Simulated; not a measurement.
# RbCl: stiffness from a series of strains

```yaml
crystal:
  lattice:
    - [0.00000, 3.27400, 3.27400]
    - [3.27400, 0.00000, 3.27400]
    - [3.27400, 3.27400, 0.00000]
  atoms:
    - { symbol: Rb, position: [0.00000, 0.00000, 0.00000] }
    - { symbol: Cl, position: [0.50000, 0.50000, 0.50000] }
```

Atom numbers follow the list: Rb1, Cl2.

The cell is COD entry 8103714, as deposited and not checked against the literature; nothing was relaxed. It differs from other determinations.

Method: DFT, PBEsol, all-electron LAPW, scalar-relativistic.

Sampling and basis: a Γ-centred 7×7×7 k mesh, Fermi–Dirac smearing of 0.02 eV, basis error target 1 meV/atom, no spin polarisation.

The strain is applied along the Cartesian axes of the cell as listed (the other components stay zero). Fractional coordinates are held (clamped ions).

σ is the change of stress from the unstrained cell, whose pressure is -0.04 GPa (positive in compression); in σ tension is positive, so slopes are stress–strain coefficients at that pressure.

Only quantities that a quadratic follows smoothly over the whole series are listed; rougher ones are left out.

| εxx = εyy | σzz (GPa) | σxx (GPa) |
| --- | --- | --- |
| -0.0200 | -0.22 | -1.02 |
| 0.0000 | 0.00 | 0.00 |
| 0.0100 | 0.11 | 0.40 |
| 0.0200 | 0.21 | 0.74 |

(1) Fit the series and read off the stiffness at zero strain.

(2) One run, at εxx = εyy = -0.0100, is withheld. Predict its row.

## Answers

(1) Least-squares fits y = p0 + p1 x + p2 x² to the rows give σzz (GPa): p1 = 10.8, p2 = -16; σxx (GPa): p1 = 44, p2 = -350. So 2 C12 = 11 GPa and C11 + C12 = 44 GPa.

(2) The fits give -0.11, -0.48; the run gave -0.11, -0.47.

Cost: 5 timed runs behind this (inputs of 2 atoms) took 4.5 to 8.8 s of wall time each (median 8.2 s), on one thread of Arm Neoverse V2 or Intel Xeon 6975P-C (Granite Rapids). Launch command: `dft run input.yaml --threads 1 --pin off --max-ram 3072MiB --backend cpu --events-out ev --progress --plain --runs-dir out`. The hosts were shared, and the program was a development build.
